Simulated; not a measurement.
**Frozen normal mode in AlN**

These are results of DFT PBE, scalar-relativistic, plane waves, PAW, not measurements. The runs took a 420 eV cutoff, a Γ-centred 8×8×8 mesh and Gaussian smearing (0.05 eV). No spin polarisation. Energies are free energies at this smearing, counted from the undisturbed cell; pressure is positive in compression.

Reference structure (relaxed at this level):

```xyz
8
Lattice="-3.1302 0.0000 0.0000 0.0000 5.4217 0.0000 1.5651 -2.7109 -5.0180" Properties=species:S:1:pos:R:3 pbc="T T T"
Al   -1.5651   -0.9036   -5.0093
Al    0.0000    1.8072   -5.0093
Al    0.0000    3.6145   -2.5003
Al   -1.5651    0.9036   -2.5003
N    -1.5651   -0.9036   -3.0947
N     0.0000    1.8072   -3.0947
N     0.0000    3.6145   -0.5857
N    -1.5651    0.9036   -0.5857
```

A zone-centre mode of this cell is frozen in: each atom moves by x times its row below, so x is the largest displacement.
```
atom ux uy uz
 Al1   1.000  0.000  0.000
 Al2   1.000  0.000  0.000
 Al3  -1.000  0.000  0.000
 Al4  -1.000  0.000  0.000
  N5  -0.885  0.000  0.000
  N6  -0.885  0.000  0.000
  N7   0.885  0.000  0.000
  N8   0.885  0.000  0.000
```

Task: Over the sampled range (-0.1200 to 0.1050), is the undisturbed cell the lowest point?

Result: Yes, every other sampled point lies higher. The harmonic wavenumber of this mode is 236 cm⁻¹ (no LO–TO term).

Task: Does the gap on the k-mesh survive along the scan?

Result: It is 4.03 eV in the undisturbed cell and stays between 3.87 and 4.03 eV.

The scan:

| x (Å) | ΔE (meV/cell) |
| --- | --- |
| -0.1200 | 224.7 |
| -0.0600 | 56.2 |
| 0.0000 | 0.0 |
| 0.0150 | 3.5 |
| 0.0300 | 14.1 |
| 0.0450 | 31.6 |
| 0.0750 | 87.8 |
| 0.0900 | 126.4 |
| 0.1050 | 172.0 |

Timing: 9 of the runs behind this (PBE single point; inputs of 8 atoms) needed 7.1 to 14 s of wall time each (median 11 s), on 2 threads of AMD EPYC 7R43 (Zen 3) or Arm Neoverse V1. Launch command: `dft run input.yaml --threads 2 --pin off --max-ram 5120MiB --backend cpu --events-out ev --progress --plain --runs-dir out`. The hosts were shared with other jobs. The program was a development build.
